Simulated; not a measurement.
## LaSe (rocksalt structure)

**What was measured.** A cell as deposited of cubic LaSe (space group Fm-3m), temperature not stated, from the Crystallography Open Database (1969), has a = 6.044 Å and 27.60 Å³/atom.

Level of theory: DFT, PBE, scalar-relativistic, no spin polarisation; plane waves to 420 eV with PAW datasets, Γ-centred 10×10×10 mesh, 0.05 eV Gaussian smearing. The datasets are the program's generated set soft_2.

```xyz
2
Lattice="0.0000 3.0531 3.0531 3.0531 0.0000 3.0531 3.0531 3.0531 0.0000" Properties=species:S:1:pos:R:3 pbc="T T T"
La    3.0531    3.0531    3.0531
Se    0.0000    0.0000    0.0000
```

The start was a prototype's sites filled with these elements; the Crystallography Open Database holds the compound in this structure.

The cell above was scaled in volume, its shape and atoms being fixed by the lattice's symmetry. Energies are counted from the cell above.

The cell is relaxed to zero pressure at this level.

| V (Å³/atom) | ΔE (meV/atom) | P from the stress (GPa) |
| --- | --- | --- |
| 26.895 | 20.48 | 4.42 |
| 27.322 | 10.51 | 3.08 |
| 27.891 | 2.53 | 1.45 |
| 28.460 | 0.00 | 0.00 |
| 29.029 | 2.36 | -1.30 |
| 29.598 | 9.09 | -2.46 |
| 30.452 | 26.39 | -3.98 |
| 31.306 | 51.12 | -5.26 |

Problem. Do the energies and the pressures agree? Compare −ΔE/ΔV between neighbouring points (1 meV/Å³ = 0.1602 GPa) with the mean of their pressures.

Solution. 
```
interval (Å³/atom)  −ΔE/ΔV (GPa)  mean P (GPa)
    26.89 to 27.32           3.7           3.7
    27.32 to 27.89           2.2           2.3
    27.89 to 28.46           0.7           0.7
    28.46 to 29.03          -0.7          -0.6
    29.03 to 29.60          -1.9          -1.9
    29.60 to 30.45          -3.2          -3.2
    30.45 to 31.31          -4.6          -4.6
```
They differ by 0.03 GPa at most.

Problem. What do the two routes give for V0, B0 and B0′?

Solution. A third-order Birch–Murnaghan fit of the energies: V0 = 28.46 Å³/atom, B0 = 69 GPa, B0′ = 4.6. A polynomial of P in ln V, with B = −dP/d ln V at P = 0: V0 = 28.46 Å³/atom, B0 = 69 GPa, B0′ = 4.6.

B0·V0 = 68.7 GPa × 28.46 Å³ = 12.20 eV/atom sets the scale: near the minimum ΔE ≈ ½ B0 V0 x², with x = V/V0 − 1, and a pressure of 0.7 GPa squeezes the volume by about 1 %. At the ends of the curve: x = −5.5 % predicts 18.4 meV/atom and the run gives 20.5; x = +10.0 % predicts 61.1 meV/atom and the run gives 51.1. The curve is steeper than the parabola on the compressed side and flatter on the expanded side: the bulk modulus rises with pressure.

**Against experiment.** PBE gives 6.106 Å and 28.46 Å³/atom, +3.1 % in volume (+1.0 % in length) from the database's cell. PBE usually overestimates volumes by a few per cent.

Spin–orbit coupling, which matters for such heavy elements, is left out. The cell is a metal with an odd number of electrons, and spin polarisation wasn't tried.

Cost: 8 of the runs behind this (PBE single point; inputs of 2 atoms) took 2.6 to 15 s of wall time each (median 3 s), on 2 threads of Arm Neoverse N1. Launch command: `dft run input.yaml --threads 2 --pin off --max-ram 3072MiB --backend cpu --events-out ev --progress --plain --runs-dir out`. The hosts were shared, and the program was a development build.
